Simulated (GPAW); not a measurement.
A calculation with GPAW 26.7.0 of CuPd (Skaergaardite) (ASE script, structure typed inline):

The input run.py:

```python
from ase import Atoms
from ase.dft.bandgap import bandgap
from ase.io import write
from ase.units import Bohr, GPa
from gpaw import GPAW, PW
from gpaw.elf import elf_from_dft_calculation

atoms = Atoms(['Pd', 'Cu'],
              cell=[[2.988, 0.0, 0.0],
                    [0.0, 2.988, 0.0],
                    [0.0, 0.0, 2.988]],
              scaled_positions=[[0.5, 0.5, 0.5],
                                [0.0, 0.0, 0.0]],
              pbc=True)

calc = GPAW(mode=PW(600),
            xc='PBE',
            kpts={'size': (9, 9, 9), 'gamma': True},
            occupations={'name': 'fermi-dirac', 'width': 0.05},
            nbands=26,
            convergence={'density': 1e-05, 'energy': 1e-05},
            maxiter=150,
            txt='gpaw.txt')
atoms.calc = calc
energy = atoms.get_potential_energy()
forces = atoms.get_forces()
stress = atoms.get_stress()
calc.write('gs.gpw')
write('result.traj', atoms)
print(f'Energy: {energy:.6f} eV')
print('Forces (eV/A):')
print(forces.round(4))
print('Stress (GPa):', (stress / GPa).round(3))
print('Fermi level:', round(calc.get_fermi_level(), 4), 'eV')
print(f'Gap: {bandgap(calc)[0]:.4f} eV, direct: {bandgap(calc, direct=True)[0]:.4f} eV')

# fields on the real-space grid
write('density.cube', atoms, data=calc.get_pseudo_density() * Bohr**3)
write('potential.cube', atoms, data=calc.get_electrostatic_potential())
write('elf.cube', atoms, data=elf_from_dft_calculation(calc).data)
```

Potentials or basis: GPAW PAW data sets (gpaw-data 1.2.1), pw.

Command:

```console
$ OMP_NUM_THREADS=1 python run.py
```

Question: Write the same calculation in another form: cli, Cartesian positions.

Answer: As run:

Contents of CuPd.xyz:

```xyz
2
Lattice="2.9880000000 0.0000000000 0.0000000000 0.0000000000 2.9880000000 0.0000000000 0.0000000000 0.0000000000 2.9880000000" Properties=species:S:1:pos:R:3 pbc="T T T"
Pd     1.4940000000      1.4940000000      1.4940000000
Cu     0.0000000000      0.0000000000      0.0000000000
```

Potentials or basis: GPAW PAW data sets (gpaw-data 1.2.1), pw.

Command:

```bash
$ OMP_NUM_THREADS=1 gpaw run CuPd.xyz -p 'mode=PW(600),xc=PBE,kpts={size:(9,9,9),gamma:True},occupations={name:fermi-dirac,width:0.05},nbands=26,convergence={density:1e-05,energy:1e-05},maxiter=150,txt=gpaw.txt' --properties efs -w gs.gpw
```

Both were run:

|  | ASE script, structure typed inline | cli, Cartesian positions |
| --- | --- | --- |
| Pressure | 5.1 GPa | 5.1 GPa |
| Band gap on the k mesh | none (metal or under the smearing width) | none (metal or under the smearing width) |

Keys that steer only the numerical path or the files written may differ.

Caveat: with these Cu and Au data sets, volumes or pressures lay over 1.5 % or 2 GPa off other programs in two to four cells of ten.

Time and hardware: two timed runs behind this (PBE single point; inputs of 2 atoms) needed 17 s of wall time each, on one thread of Arm Neoverse V2. The hosts were shared with other jobs.
